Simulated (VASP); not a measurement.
Write the native input for VASP 6.6.1 that does the following.

| Quantity | Value |
| --- | --- |
| Task | single point |
| Functional | PBE |
| Potentials or basis | VASP PAW PBE potentials, release 64 (Ti_sv, S) |
| Cutoff | 520 eV |
| k mesh | 15 × 15 × 14 |
| Occupations | gaussian, width 0.1 eV |
| Spin | no spin polarisation |
| Dipole correction | no |
| Further INCAR settings | ALGO = Normal; EDIFF = 1e-06; NBANDS = 16 |

The structure of TiS lies in POSCAR:

```
TiS
1.0
    3.2676892903      0.0000000000      0.0000000000
   -1.6338446452      2.8299019371      0.0000000000
    0.0000000000      0.0000000000      3.2196235268
Ti S
1 1
Direct
    0.6666666667      0.3333333333      0.0000000000
    0.0000000000      0.0000000000      0.5000000000
```

The cell comes from a database or a generator and needn't be the stable form of this composition.

One way to write it, as run:

INCAR

```
PREC = Accurate ; ENCUT = 520
EDIFF = 1E-6 ; ISMEAR = 0
SIGMA = 0.1 ; LREAL = F
LASPH = T ; NELM = 80
ALGO = Normal ; ISIF = 2
LWAVE = F ; LCHARG = F
GGA = PE ; NBANDS = 16
```

KPOINTS

```
regular mesh
0
Gamma
  15 15 14
```

Potentials or basis: VASP PAW PBE potentials, release 64 (Ti_sv, S).

Command:

```bash
$ cat potpaw_PBE.64/Ti_sv/POTCAR potpaw_PBE.64/S/POTCAR > POTCAR
$ mpirun -np 1 vasp_std > vasp.out
```

It gave:

| Quantity | Value |
| --- | --- |
| Pressure | 0.1 GPa |
| Band gap on the k mesh | none (metal or under the smearing width) |

Wall time 32 s on 1 thread of Intel(R) Xeon(R) Platinum 8559C (Emerald Rapids), on a shared host, peak memory 0.21 GiB.
